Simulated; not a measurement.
**Structures of Sn$_{2}$Ir: which is lowest?**

Plane-wave DFT with scalar-relativistic PAW potentials, cutoff 420 eV, Γ-centred meshes chosen by cell and gap, Gaussian smearing with energies taken to zero width. Every cell was relaxed (cell and atoms) in a run of its own, within the symmetry of its start. Functional: PBE.

Relaxed structures (starts from databases or built by putting these elements on another compound's sites):
A. I4_1/amd, 6 atoms in the computed cell, a = 5.068 Å, c = 13.392 Å; sites (symmetry × multiplicity) Sn 2mm. × 8, Ir -4m2 × 4; start: built
B. Fm-3m, 3 atoms in the computed cell, a = 6.436 Å; sites (symmetry × multiplicity) Sn -43m × 8, Ir m-3m × 4; start: database

Problem. Rank them by energy. Could pressure change the order?

Solution.
| structure | group | E − E(lowest) (meV/atom) | V (Å³/atom) | gap on mesh (eV) |
| --- | --- | --- | --- | --- |
| B | Fm-3m | 0.0 | 22.22 | 0.00 |
| A | I4_1/amd | 227 | 28.66 | 0.00 |

B is lowest, 227 meV/atom under A. The lowest is also the densest of these, so pressure wouldn't bring one of the others in at first order. Other structures may lie lower than all of these, and vibrations aren't counted.

Spin-orbit coupling is left out, which matters for the bands of heavy elements.

Of two timed runs behind this (PBE cell relaxation; inputs of 3 to 6 atoms), the shorter took 12 s of wall time and the longer 2.8 min, on one thread of Intel Xeon Platinum 8375C (Ice Lake). Launch command: `dft run input.yaml --threads 1 --pin off --max-ram 2560MiB --backend cpu --events-out ev --progress --plain --runs-dir out`. The hosts were shared, and the program was a development build.
